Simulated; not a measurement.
# SnSb: energy and pressure over a range of volumes

An exercise on one series of results from a longer session: the logs are not shown, and one member is left open.

Program: an electronic-structure code. Level of theory: DFT PBE, scalar-relativistic. These are calculated values, not measurements.

## The starting structure

Symmetry: R-3m, No. 166, trigonal system. The conventional cell has a = 4.307 Å, b = 4.307 Å, c = 10.721 Å, α = 90.00°, β = 90.00°, γ = 120.00°. Sn (site symmetry -3m) has 6 Sb at 3.06 Å as nearest neighbours. Around Sb (site symmetry -3m) lie 6 Sn at 3.06 Å.

Structure file:

```cif
data_structure
_symmetry_space_group_name_H-M 'R-3m:H'
_symmetry_Int_Tables_number 166
_cell_length_a 4.3068
_cell_length_b 4.3068
_cell_length_c 10.7212
_cell_angle_alpha 90.000
_cell_angle_beta 90.000
_cell_angle_gamma 120.000
_cell_volume 172.22
loop_
_atom_site_label
_atom_site_type_symbol
_atom_site_symmetry_multiplicity
_atom_site_Wyckoff_symbol
_atom_site_fract_x
_atom_site_fract_y
_atom_site_fract_z
_atom_site_occupancy
Sn1 Sn 3 a 0.00000 0.00000 0.00000 1
Sb1 Sb 3 b 0.33333 0.66667 0.16667 1
```

The file gives the conventional cell by its symmetry; the runs use the cell typed in the input.

Structure: COD 9013158, as refined from experiment and not relaxed.

Atoms are numbered in the order of the input: Sn1, Sb2.

Set-up of the first run:

input.yaml

```yaml
crystal:
  lattice:
    - [2.1169083355, 1.2221975974, 3.5131638857]
    - [-2.1169083355, 1.2221975974, 3.5131638857]
    - [0.0, -2.4443951946, 3.5131638857]
  atoms:
    - { symbol: Sn, position: [0.0, 0.0, 0.0] }
    - { symbol: Sb, position: [0.5, 0.5, 0.5] }
kpoints:
  mp_grid: { grid: [12, 12, 12] }
scf:
  occupations: { method: fermi_dirac, width: 0.05 }
hamiltonian:
  xc: pbe
  pseudopotentials: { kind: all_electron, lapw: { basis_error: 0.0005 } }
output:
  forces: true
  stress: true
  eigenvalues: true
```

Steps of the session up to this table: Volume × 0.95, LAPW; Volume × 0.95, PAW; Volume × 0.95, crystal datasets; Volume × 0.975, LAPW; Volume × 0.975, PAW; Volume × 1.025, LAPW; Volume × 1.025, PAW; Volume × 1.05, LAPW; Volume × 1.05, PAW; Volume × 1.05, crystal datasets.

One of the session's tables, all rows but one given; the rest of the session is left out.

It belongs to the step «Fits». 

```
          method  volume (Å³/atom)  pressure (GPa)
            LAPW            27.269            5.21
            LAPW            27.986               ?
            LAPW            28.704            1.76
            LAPW            29.421            0.37
            LAPW            30.139           -0.82
             PAW            27.269            5.20
             PAW            27.986            3.35
             PAW            28.704            1.75
             PAW            29.421            0.37
             PAW            30.139           -0.83
crystal datasets            27.269            5.21
crystal datasets            28.704            1.76
crystal datasets            30.139           -0.82
```

**Question.** Estimate the row for LAPW, 27.986.

As computed: pressure (GPa): 3.36. In the column «pressure (GPa)» it lies between PAW, 27.986 (3.35) and PAW, 27.269 (5.20).

Limits of these values: Shape and positions are held, so a fully relaxed modulus can be lower. Warnings in the runs' records: gradients without spin orbit, crystal datasets made.

Cost: 13 timed runs behind this (inputs of 2 atoms) needed 10 to 71 s of wall time each (median 35 s), on one thread (processor not recorded). The program was a development build.
